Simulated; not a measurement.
## Calculated quadrupolar parameters for Ba4NaBi3O12

The cell is a Materials Project structure (computed, not necessarily an observed phase).

Space group Im-3m (No. 229); a = 8.6993 Å.

| site | Wyckoff | site symmetry | x | y | z |
| --- | --- | --- | --- | --- | --- |
| Na | 2a | m-3m | 0.0000 | 0.0000 | 0.0000 |
| Ba | 8c | .-3m | 0.2500 | 0.7500 | 0.2500 |
| Bi | 6b | 4/mm.m | 0.0000 | 0.5000 | 0.0000 |
| O9 | 12e | 4m.m | 0.0000 | 0.0000 | 0.7349 |
| O10 | 12d | -4m.2 | 0.5000 | 0.2500 | 0.0000 |

One atom of each set is listed; the run and its k-mesh use a cell of 20 atoms with edges of 7.53, 7.53, 7.53 Å.

All values are calculated (DFT, PBE, plane waves and PAW, scalar-relativistic, 420 eV cutoff, Γ-centred 4×4×4 k-points, Fermi–Dirac smearing 0.02 eV), not measured.

Conventions: |V_zz| ≥ |V_yy| ≥ |V_xx|, η = (V_xx − V_yy)/V_zz, C_Q = eQV_zz/h. ν_Q = 3|C_Q|/[2I(2I − 1)].

²³Na: I = 3/2, Q = 104.0 mb; ¹³⁵Ba: I = 3/2, Q = 153.0 mb; ²⁰⁹Bi: I = 9/2, Q = -516.0 mb; 17O: I = 5/2, Q = -25.58 mb. Quadrupole moments are those of Pyykkö's year-2017 table.

| site | atoms | first shell | C_Q (MHz) | η | ν_Q (MHz) |
| --- | --- | --- | --- | --- | --- |
| Na | 1 | 6 O at 2.31 Å | 0 | – | 0 |
| Ba | 4 | 12 O at 3.08 Å | -4.04 | 0.00 | 2.02 |
| Bi | 3 | 6 O at 2.04–2.17 Å | 524 | 0.00 | 21.8 |
| O9 | 6 | 1 Bi at 2.04 Å, 1 Na at 2.31 Å, angle 180°; also 4 Ba at 3.08 Å | -8.95 | 0.00 | 1.34 |
| O10 | 6 | 2 Bi at 2.17 Å, angle 180°; also 4 Ba at 3.08 Å | -7.45 | 0.00 | 1.12 |

An axis of threefold or higher order runs through Ba, Bi, O9 and O10, so V_zz lies along it and η is zero. Na sits on a cubic site, where every gradient vanishes.

The largest force is 0.3 eV/Å, so the atoms aren't at the calculated equilibrium and relaxing them would move these values. Spin–orbit coupling is left out, which by the program's warning shifts gradients at and beside heavy atoms such as Bi by some per cent, and by up to a factor of two. With a gap of 0.3 eV on this mesh, the gradients can still move by some per cent as the k-mesh gets denser.

Cost: the run behind this (20 atoms in its input) needed 41 s of wall time on one thread of Intel Xeon Platinum 8175M (Skylake/Cascade Lake), with a peak memory of 0.88 GiB. Command: `dft run input.yaml --threads 1 --pin off --max-ram 2560MiB --backend cpu --events-out ev --progress --plain --runs-dir out`. The host was shared, and the program was a development build.
